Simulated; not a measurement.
## Ta2C under changes of volume

One of the cells (13.774 Å³/atom); the others are scaled copies at fixed shape and fractional positions:

```
Ta C
1.0
     3.10590    0.00000    0.00000
    -1.55295    2.68979    0.00000
     0.00000    0.00000    4.94640
Ta C
2 1
Direct
  0.66667 0.33333 0.74799
  0.33333 0.66667 0.25201
  0.00000 0.00000 0.00000
```

- Program: an electronic-structure code
- Functional: RPBE
- Potentials or basis: PseudoDojo standard (PBE files)
- Cutoff: 1116 eV (not typed: the program's choice for these potentials)
- k mesh: 10 × 10 × 6
- Occupations: tetrahedron
- Spin: spin-orbit coupling, no magnetisation

| volume (Å³/atom) | energy over the lowest point (meV/atom) | pressure (GPa) | largest force (eV/Å) |
| --- | --- | --- | --- |
| 12.948 | 93.95 | 27.6 | 0.803 |
| 13.223 | 53.13 | 20.1 | 0.590 |
| 13.499 | 24.63 | 13.2 | 0.393 |
| 13.774 | 7.28 | 7.1 | 0.212 |
| 14.050 | 0.00 | 1.5 | 0.044 |
| 14.325 | ? | ? | ? |
| 14.601 | 11.89 | -8.1 | 0.254 |

Question: What does the run at 14.325 Å³/atom give?

Answer: Energy over the lowest point 1.83 meV/atom; pressure -3.5 GPa; largest force 0.111 eV/Å.

Worked out: A Birch-Murnaghan fit of order 3 (a polynomial in V^(-2/3)) to the other rows has its minimum at 14.13 Å³/atom with B0 = V·E''(V) = 263 GPa and B' = 4.2 at fixed shape and positions, which overstates the stiffness. It gives 1.82 meV/atom at 14.325 Å³/atom, against the run's 1.83, and -dE/dV = -3.5 GPa, against -3.5.

Energies are extrapolated to zero smearing.

Caveats: the potentials were made for another functional, which shifts forces and pressure; with tetrahedron occupations forces and stress needn't match the slope of the energy.

Run times: 7 timed runs behind this (RPBE single point with spin-orbit coupling; inputs of 3 atoms) needed 23 to 32 s of wall time each (median 24 s), on 2 threads of Arm Neoverse V2. Launch command: `dft run input.yaml --threads 2 --pin off --max-ram 5120MiB --backend cpu --events-out ev --progress --plain --runs-dir out`. The hosts were shared, so the times are rough. The program was a development build.
